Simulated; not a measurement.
# Ni2P2O7: a series of runs

Runs on Ni2P2O7, each read by itself: gap and moments.

Computed with an electronic-structure code (DFT, PAW plane waves, r2scan+U, unless a step's input says otherwise).

## 1. The structure to begin with

The structure is monoclinic, space group P2_1/c (No. 14). The conventional cell has a = 4.475 Å, b = 9.913 Å, c = 5.212 Å, α = 90.00°, β = 97.46°, γ = 90.00°. Around Ni (site symmetry 1) lie 6 O at 2.03 to 2.20 Å. P (site symmetry 1) is surrounded by 4 O at 1.52 to 1.56 Å. O (site symmetry 1) has 1 P at 1.52 Å and 2 Ni at 2.03 to 2.17 Å in its first shell of neighbours. O (site symmetry 1) is surrounded by 1 P at 1.53 Å and 2 Ni at 2.03 to 2.10 Å. O (site symmetry 1) is surrounded by 1 P at 1.53 Å and 2 Ni at 2.05 to 2.20 Å. Around O (site symmetry -1) lie 2 P at 1.56 Å.

As a file:

```
CELL_PARAMETERS angstrom
4.47500 0.00000 0.00000
0.00000 9.91300 0.00000
-0.67669 0.00000 5.16788
ATOMIC_POSITIONS crystal
Ni 0.90340 0.65656 0.58406
Ni 0.09660 0.15656 0.91594
Ni 0.09660 0.34344 0.41594
Ni 0.90340 0.84344 0.08406
P 0.35790 0.88874 0.65690
P 0.64210 0.38874 0.84310
P 0.64210 0.11126 0.34310
P 0.35790 0.61126 0.15690
O 0.61770 0.79630 0.76180
O 0.38230 0.29630 0.73820
O 0.38230 0.20370 0.23820
O 0.61770 0.70370 0.26180
O 0.11940 0.82070 0.46350
O 0.88060 0.32070 0.03650
O 0.88060 0.17930 0.53650
O 0.11940 0.67930 0.96350
O 0.21320 0.95850 0.87130
O 0.78680 0.45850 0.62870
O 0.78680 0.04150 0.12870
O 0.21320 0.54150 0.37130
O 0.50000 0.00000 0.50000
O 0.50000 0.50000 0.00000
```

## 2. A run

input.yaml reads:

```yaml
crystal:
  lattice:
    - [4.475, 0.0, 0.0]
    - [0.0, 9.913, 0.0]
    - [-0.67669482, 0.0, 5.1678843]
  atoms:
    - { symbol: Ni, position: [0.9034, 0.65656, 0.58406], spin: 2.0 }
    - { symbol: Ni, position: [0.0966, 0.15656, 0.91594], spin: 2.0 }
    - { symbol: Ni, position: [0.0966, 0.34344, 0.41594], spin: 2.0 }
    - { symbol: Ni, position: [0.9034, 0.84344, 0.08406], spin: 2.0 }
    - { symbol: P, position: [0.3579, 0.88874, 0.6569] }
    - { symbol: P, position: [0.6421, 0.38874, 0.8431] }
    - { symbol: P, position: [0.6421, 0.11126, 0.3431] }
    - { symbol: P, position: [0.3579, 0.61126, 0.1569] }
    - { symbol: O, position: [0.6177, 0.7963, 0.7618] }
    - { symbol: O, position: [0.3823, 0.2963, 0.7382] }
    - { symbol: O, position: [0.3823, 0.2037, 0.2382] }
    - { symbol: O, position: [0.6177, 0.7037, 0.2618] }
    - { symbol: O, position: [0.1194, 0.8207, 0.4635] }
    - { symbol: O, position: [0.8806, 0.3207, 0.0365] }
    - { symbol: O, position: [0.8806, 0.1793, 0.5365] }
    - { symbol: O, position: [0.1194, 0.6793, 0.9635] }
    - { symbol: O, position: [0.2132, 0.9585, 0.8713] }
    - { symbol: O, position: [0.7868, 0.4585, 0.6287] }
    - { symbol: O, position: [0.7868, 0.0415, 0.1287] }
    - { symbol: O, position: [0.2132, 0.5415, 0.3713] }
    - { symbol: O, position: [0.5, 0.0, 0.5] }
    - { symbol: O, position: [0.5, 0.5, 0.0] }
  symmetry: { tolerance: 0.0003 }
hamiltonian:
  xc: r2scan
  pseudopotentials: { kind: paw, paw: { folder: soft_1 } }
  hubbard: { sites: [{ species: Ni, l: d, u_eff: 2.5 }] }
basis:
  ecutwfc: 500
magnetization:
  spin_polarized: true
scf:
  occupations: { method: fermi_dirac, width: 0.05 }
kpoints:
  mp_grid: { grid: [5, 3, 4], shift: [0, 0, 0] }
output:
  forces: true
  stress: true
  eigenvalues: true
```

On the command line:

```sh
$ dft run input.yaml --threads 6 --pin off --max-ram 14336MiB --backend cpu --events-out ev --progress --plain --runs-dir out
```

Log (excerpt; [...] marks lines left out):

```text
Warning: RAYON_NUM_THREADS=6 ignored (pool sized by the plan → 6); use --threads N
Ni: projections on atomic orbitals take those of the free atom [Ne] 3s2 3p6 3d8 4s2, of charge +0.00 (hamiltonian.pseudopotentials.projection_atoms); the dataset's partial waves leave at most 1.6e-6 of an orbital's norm unspanned inside its sphere
P: projections on atomic orbitals take those of the free atom [Ne] 3s2 3p3, of charge +0.00 (hamiltonian.pseudopotentials.projection_atoms); the dataset's partial waves leave at most 5.9e-8 of an orbital's norm unspanned inside its sphere
O: projections on atomic orbitals take those of the free atom [He] 2s2 2p4, of charge +0.00 (hamiltonian.pseudopotentials.projection_atoms); the dataset's partial waves leave at most 1.9e-8 of an orbital's norm unspanned inside its sphere
[...]
Pseudopotentials: kind: paw
Pseudopotential: Ni, paw, valence charge 18, recommended cutoff 500 eV (meta_gga), <dir>
Pseudopotential: P, paw, valence charge 5, recommended cutoff 500 eV (meta_gga), <dir>
Pseudopotential: O, paw, valence charge 6, recommended cutoff 500 eV (meta_gga), <dir>
Functional definition: r2SCAN
[...]
Crystal: 22 atoms, lattice volume = 229.251 Å³
Basis set: ecut = 500 eV, 5835 PW (Γ), exchange–correlation on 144×300×160 points (64 copies of the dense FFT grid, shifted against one another)
Bands: 114, of which v1, the nominal top of the filled ones, is band 88 counted from 1 (87 counted from 0)
Symmetry: 4 space group operations
Space group: P21/c (ITA 14), of the structure as read, at distance tolerance 1.8e-3 Å
[...]
WARN: an SCF from antiferromagnetic starting moments (2.00, -2.00, -2.00, 2.00, 0.00, 0.00, 0.00, 0.00, 0.00, 0.00, 0.00, 0.00, 0.00, 0.00, 0.00, 0.00, 0.00, 0.00, 0.00, 0.00, 0.00, 0.00 Bohr magnetons, atom by atom) was not made, by what the run has read of turns of its moments that [...]
this state was not tested for a lower state beside it, because the mixer in use, unlike msr1, does not test its closes by its own steps (another_mixer; see scf.mixing.algorithm and scf.lower_state_search)
SCF converged after 25 iterations
Magnetization: 8.0000 μB (92.0000 up, 84.0000 down)
Absolute magnetization: 8.1547 μB (∫|ρ↑−ρ↓|, with the PAW one-centre terms)
Spin contamination: 0.0083 ħ² per cell (⟨S²⟩ above its minimum at these occupations)
[...]
Free energy (F): -34384.211757 eV
[...]
E sigma→0 (E₀):  -34384.211757 eV
Fermi energy:    8.801775 eV
[...]
--- Forces (eV/Å), atoms counted from 1 ---
  atom   1  Ni     0.01441126     0.02563331    -0.04861099
  atom   2  Ni    -0.01441126     0.02563331     0.04861099
  atom   3  Ni    -0.01441126    -0.02563331     0.04861099
  atom   4  Ni     0.01441126    -0.02563331    -0.04861099
  atom   5  P     -0.03979906    -0.24160416     0.18681910
  atom   6  P      0.03979906    -0.24160416    -0.18681910
  atom   7  P      0.03979906     0.24160416    -0.18681910
  atom   8  P     -0.03979906     0.24160416     0.18681910
[...]
--- Stress (GPa, compression-positive) ---
       -0.319384       0.000000      -0.307912
        0.000000       0.046349       0.000000
       -0.309362       0.000000       0.138473
  P = ⅓ Tr σ = -0.0449 GPa (-0.449 kbar)
--- Band table (eV; the first three rows and the last of 44) ---
[...]
Occupation matrices written to <dir>
```

Caution: the run may have ended on a state that is not the lowest.

Run time: 76 s. Hardware: 6 threads of AMD EPYC 9R45 (Zen 5), shared host; peak memory 4.9 GiB.

## 3. A run

input.yaml: that of step 2 with these lines changed.

```diff
@@ -8,4 +8,4 @@
     - { symbol: Ni, position: [0.0966, 0.15656, 0.91594], spin: 2.0 }
-    - { symbol: Ni, position: [0.0966, 0.34344, 0.41594], spin: 2.0 }
-    - { symbol: Ni, position: [0.9034, 0.84344, 0.08406], spin: 2.0 }
+    - { symbol: Ni, position: [0.0966, 0.34344, 0.41594], spin: -2.0 }
+    - { symbol: Ni, position: [0.9034, 0.84344, 0.08406], spin: -2.0 }
     - { symbol: P, position: [0.3579, 0.88874, 0.6569] }
```

On the command line:

```sh
$ dft run input.yaml --threads 6 --pin off --max-ram 14336MiB --backend cpu --events-out ev --progress --plain --runs-dir out
```

Log (excerpt; [...] marks lines left out):

```text
Warning: RAYON_NUM_THREADS=6 ignored (pool sized by the plan → 6); use --threads N
Ni: projections on atomic orbitals take those of the free atom [Ne] 3s2 3p6 3d8 4s2, of charge +0.00 (hamiltonian.pseudopotentials.projection_atoms); the dataset's partial waves leave at most 1.6e-6 of an orbital's norm unspanned inside its sphere
P: projections on atomic orbitals take those of the free atom [Ne] 3s2 3p3, of charge +0.00 (hamiltonian.pseudopotentials.projection_atoms); the dataset's partial waves leave at most 5.9e-8 of an orbital's norm unspanned inside its sphere
O: projections on atomic orbitals take those of the free atom [He] 2s2 2p4, of charge +0.00 (hamiltonian.pseudopotentials.projection_atoms); the dataset's partial waves leave at most 1.9e-8 of an orbital's norm unspanned inside its sphere
[...]
[... 2 set-up lines as earlier in the session ...]
[...]
Absolute magnetization: 7.8326 μB (∫|ρ↑−ρ↓|, with the PAW one-centre terms)
Spin contamination: 3.9975 ħ² per cell (⟨S²⟩ above its minimum at these occupations)
[...]
Free energy (F): -34384.217519 eV
[...]
E sigma→0 (E₀):  -34384.217519 eV
Fermi energy:    8.738679 eV
[...]
--- Forces (eV/Å), atoms counted from 1 ---
  atom   1  Ni     0.01344493     0.01823278    -0.03838159
  atom   2  Ni    -0.01344493     0.01823278     0.03838159
  atom   3  Ni    -0.01344487    -0.01823265     0.03838166
  atom   4  Ni     0.01344487    -0.01823265    -0.03838166
  atom   5  P     -0.02726483    -0.24386921     0.18430827
  atom   6  P      0.02726483    -0.24386921    -0.18430827
  atom   7  P      0.02726502     0.24386910    -0.18430824
  atom   8  P     -0.02726502     0.24386910     0.18430824
[...]
--- Stress (GPa, compression-positive) ---
       -0.326994       0.000000      -0.319911
        0.000000       0.126979       0.000000
       -0.320038       0.000000       0.217072
  P = ⅓ Tr σ = 0.0057 GPa (0.057 kbar)
--- Band table (eV; the first three rows and the last of 44) ---
[...]
Occupation matrices written to <dir>
```

It took 88 s on 6 threads of AMD EPYC 9R45 (Zen 5), shared host; peak memory 5.6 GiB.

## 4. A run

input.yaml: that of step 3 with these lines changed.

```diff
@@ -7,4 +7,4 @@
     - { symbol: Ni, position: [0.9034, 0.65656, 0.58406], spin: 2.0 }
-    - { symbol: Ni, position: [0.0966, 0.15656, 0.91594], spin: 2.0 }
-    - { symbol: Ni, position: [0.0966, 0.34344, 0.41594], spin: -2.0 }
+    - { symbol: Ni, position: [0.0966, 0.15656, 0.91594], spin: -2.0 }
+    - { symbol: Ni, position: [0.0966, 0.34344, 0.41594], spin: 2.0 }
     - { symbol: Ni, position: [0.9034, 0.84344, 0.08406], spin: -2.0 }
```

On the command line:

```sh
$ dft run input.yaml --threads 6 --pin off --max-ram 14336MiB --backend cpu --events-out ev --progress --plain --runs-dir out
```

Log (excerpt; [...] marks lines left out):

```text
Warning: RAYON_NUM_THREADS=6 ignored (pool sized by the plan → 6); use --threads N
Ni: projections on atomic orbitals take those of the free atom [Ne] 3s2 3p6 3d8 4s2, of charge +0.00 (hamiltonian.pseudopotentials.projection_atoms); the dataset's partial waves leave at most 1.6e-6 of an orbital's norm unspanned inside its sphere
P: projections on atomic orbitals take those of the free atom [Ne] 3s2 3p3, of charge +0.00 (hamiltonian.pseudopotentials.projection_atoms); the dataset's partial waves leave at most 5.9e-8 of an orbital's norm unspanned inside its sphere
O: projections on atomic orbitals take those of the free atom [He] 2s2 2p4, of charge +0.00 (hamiltonian.pseudopotentials.projection_atoms); the dataset's partial waves leave at most 1.9e-8 of an orbital's norm unspanned inside its sphere
[...]
[... 2 set-up lines as earlier in the session ...]
[...]
Absolute magnetization: 7.9145 μB (∫|ρ↑−ρ↓|, with the PAW one-centre terms)
Spin contamination: 4.0015 ħ² per cell (⟨S²⟩ above its minimum at these occupations)
[...]
Free energy (F): -34384.211117 eV
[...]
E sigma→0 (E₀):  -34384.211117 eV
Fermi energy:    8.735998 eV
[...]
--- Forces (eV/Å), atoms counted from 1 ---
  atom   1  Ni     0.02175586     0.00296520    -0.04067878
  atom   2  Ni    -0.02175535     0.00296520     0.04067910
  atom   3  Ni    -0.02175586    -0.00296520     0.04067878
  atom   4  Ni     0.02175535    -0.00296520    -0.04067910
  atom   5  P     -0.03822178    -0.23328673     0.19060933
  atom   6  P      0.03822174    -0.23328685    -0.19060917
  atom   7  P      0.03822178     0.23328673    -0.19060933
  atom   8  P     -0.03822174     0.23328685     0.19060917
[...]
--- Stress (GPa, compression-positive) ---
       -0.311196      -0.000002      -0.323250
        0.000000       0.099924      -0.000001
       -0.323118      -0.000001       0.204246
  P = ⅓ Tr σ = -0.0023 GPa (-0.023 kbar)
--- Band table (eV; the first three rows and the last of 62) ---
[...]
Occupation matrices written to <dir>
```

Wall time 78 s (6 threads of AMD EPYC 9R45 (Zen 5), shared host); peak memory 6.1 GiB.

## 5. A run

input.yaml: that of step 4 with these lines changed.

```diff
@@ -8,4 +8,4 @@
     - { symbol: Ni, position: [0.0966, 0.15656, 0.91594], spin: -2.0 }
-    - { symbol: Ni, position: [0.0966, 0.34344, 0.41594], spin: 2.0 }
-    - { symbol: Ni, position: [0.9034, 0.84344, 0.08406], spin: -2.0 }
+    - { symbol: Ni, position: [0.0966, 0.34344, 0.41594], spin: -2.0 }
+    - { symbol: Ni, position: [0.9034, 0.84344, 0.08406], spin: 2.0 }
     - { symbol: P, position: [0.3579, 0.88874, 0.6569] }
```

On the command line:

```sh
$ dft run input.yaml --threads 6 --pin off --max-ram 14336MiB --backend cpu --events-out ev --progress --plain --runs-dir out
```

Log (excerpt; [...] marks lines left out):

```text
Warning: RAYON_NUM_THREADS=6 ignored (pool sized by the plan → 6); use --threads N
Ni: projections on atomic orbitals take those of the free atom [Ne] 3s2 3p6 3d8 4s2, of charge +0.00 (hamiltonian.pseudopotentials.projection_atoms); the dataset's partial waves leave at most 1.6e-6 of an orbital's norm unspanned inside its sphere
P: projections on atomic orbitals take those of the free atom [Ne] 3s2 3p3, of charge +0.00 (hamiltonian.pseudopotentials.projection_atoms); the dataset's partial waves leave at most 5.9e-8 of an orbital's norm unspanned inside its sphere
O: projections on atomic orbitals take those of the free atom [He] 2s2 2p4, of charge +0.00 (hamiltonian.pseudopotentials.projection_atoms); the dataset's partial waves leave at most 1.9e-8 of an orbital's norm unspanned inside its sphere
[...]
[... 2 set-up lines as earlier in the session ...]
[...]
Absolute magnetization: 8.0130 μB (∫|ρ↑−ρ↓|, with the PAW one-centre terms)
Spin contamination: 4.0009 ħ² per cell (⟨S²⟩ above its minimum at these occupations)
[...]
Free energy (F): -34384.223321 eV
[...]
E sigma→0 (E₀):  -34384.223321 eV
Fermi energy:    8.765959 eV
[...]
--- Forces (eV/Å), atoms counted from 1 ---
  atom   1  Ni     0.01143876     0.04133782    -0.04293645
  atom   2  Ni    -0.01143831     0.04133788     0.04293653
  atom   3  Ni    -0.01143831    -0.04133788     0.04293653
  atom   4  Ni     0.01143876    -0.04133782    -0.04293645
  atom   5  P     -0.03106823    -0.25219829     0.17751558
  atom   6  P      0.03106761    -0.25220059    -0.17751646
  atom   7  P      0.03106761     0.25220059    -0.17751646
  atom   8  P     -0.03106823     0.25219829     0.17751558
[...]
--- Stress (GPa, compression-positive) ---
       -0.341358       0.000000      -0.303933
        0.000000       0.060421       0.000000
       -0.304120       0.000000       0.140992
  P = ⅓ Tr σ = -0.0466 GPa (-0.466 kbar)
--- Band table (eV; the first three rows and the last of 44) ---
[...]
Occupation matrices written to <dir>
```

Wall time 78 s (6 threads of AMD EPYC 9R45 (Zen 5), shared host); peak memory 5.6 GiB.

(Continued in part 2 of 2.)
